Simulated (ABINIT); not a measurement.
Runs of ABINIT 10.8.3 (patched build) on CaGe2Pd2. Symmetry: I4/mmm, No. 139, tetragonal system. The conventional cell has a = 4.309 Å, b = 4.309 Å, c = 10.112 Å, α = 90.00°, β = 90.00°, γ = 90.00°. Around Pd (site symmetry -4m2) lie 4 Ge at 2.50 Å. Ge (site symmetry 4mm) is surrounded by 1 Ge at 2.50 Å and 4 Pd at 2.50 Å. Around Ca (site symmetry 4/mmm) lie 8 Ge at 3.29 Å and 8 Pd at 3.32 Å. The cell is a database's computed one.

| level | potentials or basis | k mesh | gap on the mesh (eV) | pressure (GPa) | largest force (eV/Å) |
| --- | --- | --- | --- | --- | --- |
| PBEsol | JTH PAW PBE v2.0 | 5 × 5 × 5 | none | -2.2 | 0.15 |
| PBEsol | JTH PAW PBE v2.0 | 4 × 4 × 4 | none | (b) | 0.01 |
| LDA | JTH PAW LDA v2.0 | 4 × 4 × 4 | none | (a) | 0.13 |
| LDA | JTH PAW LDA v2.0 | 5 × 5 × 5 | none | -5.5 | 0.29 |

Alike in all rows: task single point; no spin polarisation; cell as given; cutoff (eV) 626; smearing fermi-dirac 0.05 eV; the mesh is coarse, so values aren't converged.

Q: Estimate the missing entries.

A: (a) -5.0; (b) -1.7.

Caveats: all runs use coarse meshes; the atomic spheres overlap; the PAW data sets were made with another functional, which shifts forces and pressure a little (some runs).

A k mesh can miss the band edges, and the runs leave out spin-orbit coupling on Ge, Pd.

A gap of «none» marks a metal or a gap under the smearing width.

Runs at the PBE level aren't shown here.

Wall-clock times with 5 atoms in the input: LDA single point (2 runs), 3.4 to 5.3 min each; PBEsol single point (2 runs), 3.9 to 6 min each. They ran on one thread of Arm Neoverse V2. Launch command: `abinit run.abi > log 2>&1`. This isn't a like-for-like benchmark. The hosts were shared, so the times are rough.
